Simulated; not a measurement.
# Al2O3: the effect of target pressure

The system is Al2O3.

```
Al O
1.0
     3.01748    0.00000    0.00000
    -1.50874    2.61322    0.00000
     0.00000    0.00000    7.57464
Al O
2 3
Direct
  0.00000 0.00000 0.72205
  0.00000 0.00000 0.27795
  0.00000 0.00000 0.50000
  0.66667 0.33333 0.80055
  0.33333 0.66667 0.19945
```

Measurements of this composition are mostly on another form, of space group No. 167.

Alike in all runs:

- Program: an electronic-structure code
- Task: relaxation of cell and atoms
- Functional: PBEsol
- Potentials or basis: built-in PAW
- Cutoff: 420 eV (not typed: the program's choice for these potentials)
- k mesh: 10 × 10 × 4
- Occupations: fermi-dirac, width 0.05 eV
- Spin: no spin polarisation

Each run relaxes the cell or the atoms first.

```tsv
target pressure	relaxed volume (Å³/atom)	gap on the mesh (eV)
0 GPa	12.33	2.40
2 GPa	11.24	2.41
5 GPa	?	?
10 GPa	10.27	2.64
20 GPa	9.65	2.92
30 GPa	9.22	3.17
```

Task: What does the run with target pressure 5 GPa give?

Result: Relaxed volume 10.75 Å³/atom; gap on the mesh 2.49 eV.

Worked out: A parabola through the other rows of the relaxed volume, of slope -0.163 Å³/atom per GPa there, gives 11.08 Å³/atom, against the run's 10.75. A parabola through the other rows of the gap on the mesh, of slope 0.0265 eV per GPa there, gives 2.51 eV, against the run's 2.49.

Caveats: the plane-wave basis is chosen anew once the cell has moved, so the energies of steps on either side of that aren't comparable; the PAW data sets come from PBE, with cores solved anew for the run's functional, which leaves a small shift of forces and pressure; the volume moved by over 15 % (some runs).

A k mesh can miss the band edges.

Timing: 6 timed runs behind this (PBEsol cell relaxation; inputs of 5 atoms) took 9.7 to 17 s of wall time each (median 11 s), on 2 threads of Intel Xeon Platinum 8581C (Emerald Rapids). Launch command: `dft run input.yaml --threads 2 --pin off --max-ram 5632MiB --backend cpu --events-out ev --progress --plain --runs-dir out`. The hosts were shared, and the program was a development build.
